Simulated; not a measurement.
The system is ZnNi.

```xyz
2
Lattice="2.7542 0.0000 0.0000 0.0000 2.7542 0.0000 0.0000 0.0000 3.2140" Properties=species:S:1:pos:R:3 pbc="T T T"
Zn    1.3771    1.3771    1.6070
Ni    0.0000    0.0000    0.0000
```

Alike in all runs: program unnamed; functional PBE; potentials or basis built-in PAW; cutoff 420 eV (not typed: the program's choice for these potentials); k mesh 8 × 8 × 7; occupations fermi-dirac, width 0.05 eV.

Task: Only the start or the spin constraint differs. Which run ends lowest in energy?
A. collinear spin, ferromagnetic start of up to 0.5 μB; fixed moment 0.5
B. collinear spin, ferromagnetic start of up to 0.8 μB; fixed moment 0.8
C. collinear spin, ferromagnetic start of up to 1 μB; fixed moment 1
D. collinear spin, ferromagnetic start of up to 0.2 μB; fixed moment 0.2
E. collinear spin, ferromagnetic start of up to 1.2 μB; fixed moment 1.2
F. collinear spin, program default start; fixed moment 0

Result: F.

```csv
start,free energy over the lowest (meV/atom),net moment (μB),site or absolute moments (μB),gap
"collinear spin, ferromagnetic start of up to 1 μB; fixed moment 1",209.1,1.00,Zn +0.07; Ni +0.81,-
"collinear spin, ferromagnetic start of up to 0.2 μB; fixed moment 0.2",7.7,0.20,Zn +0.01; Ni +0.16,-
"collinear spin, ferromagnetic start of up to 0.8 μB; fixed moment 0.8",133.1,0.80,Zn +0.05; Ni +0.67,-
"collinear spin, ferromagnetic start of up to 2 μB; fixed moment 2",934.1,2.00,Zn +0.22; Ni +1.41,-
"collinear spin, program default start; fixed moment 0",0.0,0.00,-,-
"collinear spin, ferromagnetic start of up to 0.5 μB; fixed moment 0.5",48.4,0.50,Zn +0.02; Ni +0.44,-
"collinear spin, ferromagnetic start of up to 1.5 μB; fixed moment 1.5",468.3,1.50,Zn +0.13; Ni +1.13,-
"collinear spin, ferromagnetic start of up to 1.2 μB; fixed moment 1.2",294.8,1.20,Zn +0.09; Ni +0.94,-
```

All polarised runs hold their moment fixed, so the table maps the energy against it. A still lower state may exist.

Caveats: the total moment is fixed, so each spin has its own Fermi level.

Timing: 8 timed runs behind this (PBE single point; inputs of 2 atoms) took 0.94 to 2.4 s of wall time each (median 1.9 s), on 2 threads of AMD EPYC 7R13 (Zen 3). Launch command: `dft run input.yaml --threads 2 --pin off --max-ram 5632MiB --backend cpu --events-out ev --progress --plain --runs-dir out`. The hosts were shared with other jobs. The program was a development build.
